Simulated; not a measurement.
Lattice dynamics at Γ of SrBrF (P4/nmm)

Perturbation theory with PBEsol on the PBEsol cell, ground state and force constants on a 6×6×4 mesh. Calculated for a static, non-magnetic cell.

The symmetry is P4/nmm (No. 129, tetragonal); conventional cell a = 4.176 Å, c = 7.299 Å, 21.21 Å³ an atom. Sr has 4 F at 2.49 Å and 5 Br at 3.20–3.36 Å; Br has 5 Sr at 3.20–3.36 Å and 4 F at 3.32 Å; F has 4 Sr at 2.49 Å and 4 Br at 3.32 Å.

```cif
data_structure
_symmetry_space_group_name_H-M 'P 1'
_symmetry_Int_Tables_number 1
_cell_length_a 4.1756
_cell_length_b 4.1756
_cell_length_c 7.2988
_cell_angle_alpha 90.000
_cell_angle_beta 90.000
_cell_angle_gamma 90.000
_cell_volume 127.26
loop_
_atom_site_label
_atom_site_type_symbol
_atom_site_fract_x
_atom_site_fract_y
_atom_site_fract_z
_atom_site_occupancy
Sr1 Sr 0.00000 0.50000 0.81430 1
Sr2 Sr 0.50000 0.00000 0.18570 1
Br1 Br 0.50000 0.00000 0.64632 1
Br2 Br 0.00000 0.50000 0.35368 1
F1 F 0.50000 0.50000 0.00000 1
F2 F 0.00000 0.00000 0.00000 1
```

Optical modes without the longitudinal term:
```json
{"ω (cm⁻¹)": "90", "degeneracy": "2", "IR intensity, summed over the level ((D/Å)²/amu)": "0.00"}
{"ω (cm⁻¹)": "98", "degeneracy": "1", "IR intensity, summed over the level ((D/Å)²/amu)": "3.06"}
{"ω (cm⁻¹)": "103", "degeneracy": "2", "IR intensity, summed over the level ((D/Å)²/amu)": "3.65"}
{"ω (cm⁻¹)": "109", "degeneracy": "1", "IR intensity, summed over the level ((D/Å)²/amu)": "0.00"}
{"ω (cm⁻¹)": "127", "degeneracy": "2", "IR intensity, summed over the level ((D/Å)²/amu)": "0.00"}
{"ω (cm⁻¹)": "160", "degeneracy": "1", "IR intensity, summed over the level ((D/Å)²/amu)": "0.00"}
{"ω (cm⁻¹)": "215", "degeneracy": "2", "IR intensity, summed over the level ((D/Å)²/amu)": "13.92"}
{"ω (cm⁻¹)": "229", "degeneracy": "1", "IR intensity, summed over the level ((D/Å)²/amu)": "0.00"}
{"ω (cm⁻¹)": "274", "degeneracy": "2", "IR intensity, summed over the level ((D/Å)²/amu)": "0.00"}
{"ω (cm⁻¹)": "287", "degeneracy": "1", "IR intensity, summed over the level ((D/Å)²/amu)": "7.59"}
```

All optical modes at Γ are real, from 90 to 287 cm⁻¹ without the longitudinal term; this says nothing of other wave vectors. With the long-range field the highest mode reaches 358 cm⁻¹. Of the real levels 4 are infrared active, the strongest at 215 cm⁻¹.

The clamped-ion dielectric constant comes out as 3.38 along x and y, 3.23 along z. With the ions relaxed, ε⁰ is 8.8 along x and y, 10.1 along z. Born charges, averaged over directions: Sr +2.60, Br -1.16, F -1.44 e.

For comparison, on the r2SCAN cell the mean ε∞ is 3.03 with r2SCAN (ground state on 6×6×4; least gap 5.85 eV in its run on 6×6×4 and the special points), 3.22 with PBE (ground state on 6×6×4; least gap 5.17 eV in its run on 6×6×4 and the special points).

Spin-orbit coupling is left out.

Cost: 8 timed runs behind this needed 4.2 to 69 s of wall time each (median 24 s), on 4 threads of Intel Xeon Platinum 8259CL (Skylake/Cascade Lake). Of these: PBE band structure (6 atoms), 4.2 s; r2SCAN single point (6 atoms), 5.5 s; PBE relaxation (6 atoms), 16 s; PBEsol relaxation (6 atoms), 19 s; r2SCAN relaxation (6 atoms), 36 s; PBEsol phonon run, 54 s. Launch command: `dft run input.yaml --threads 4 --pin off --max-ram 5529MiB --backend cpu --events-out ev --progress --plain --runs-dir out`. Each time covers all that its run computed. The hosts were shared with other jobs. The program was a development build.
